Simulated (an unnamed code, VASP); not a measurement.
# Cu3Au (Auricupride), level by level in two programs

```xyz
4
Lattice="3.7400 0.0000 0.0000 0.0000 3.7400 0.0000 0.0000 0.0000 3.7400" Properties=species:S:1:pos:R:3 pbc="T T T"
Au    0.0000    0.0000    0.0000
Cu    1.8700    1.8700    0.0000
Cu    1.8700    0.0000    1.8700
Cu    0.0000    1.8700    1.8700
```

Single points on this cell with VASP 6.6.1 and the unnamed code. Each row is one pair of runs. Alike in all rows: spin: off; k mesh: 7 × 7 × 7; VASP's potentials, cutoff: VASP PAW PBE potentials, release 64 (Au, Cu), 520 eV; the unnamed code's potentials, cutoff: unnamed-code PAW, 420 eV.

| level | smearing | gap on the k mesh at the Fermi level (eV), VASP | gap on the k mesh at the Fermi level (eV), the unnamed code | pressure (GPa), VASP | pressure (GPa), the unnamed code |
| --- | --- | --- | --- | --- | --- |
| PBE | gaussian, width 0.011 eV | none | none | 5.7 | 5.0 |
| PBE | gaussian, width 0.027 eV | none | ? | 5.3 | ? |
| PBE | gaussian, width 0.012 eV | none | none | 5.5 | 5.0 |
| PBE | gaussian, width 0.016 eV | none | none | 5.3 | 5.0 |
| PBE | gaussian, width 0.026 eV | none | none | 5.2 | 5.0 |

Fill in what the unnamed code gave in row 2.

gap on the k mesh at the Fermi level (eV): none; pressure (GPa): 5.0.

A gap of «none» marks a metal or a gap that the smearing closes.

Wall times: PBE single point in the unnamed code (5 runs), 0.61 to 1.9 s each on 2 threads. They ran on various AMD EPYC, Arm Neoverse and Intel Xeon processors. The hosts were shared, so the times are rough. The unnamed code was a development build.
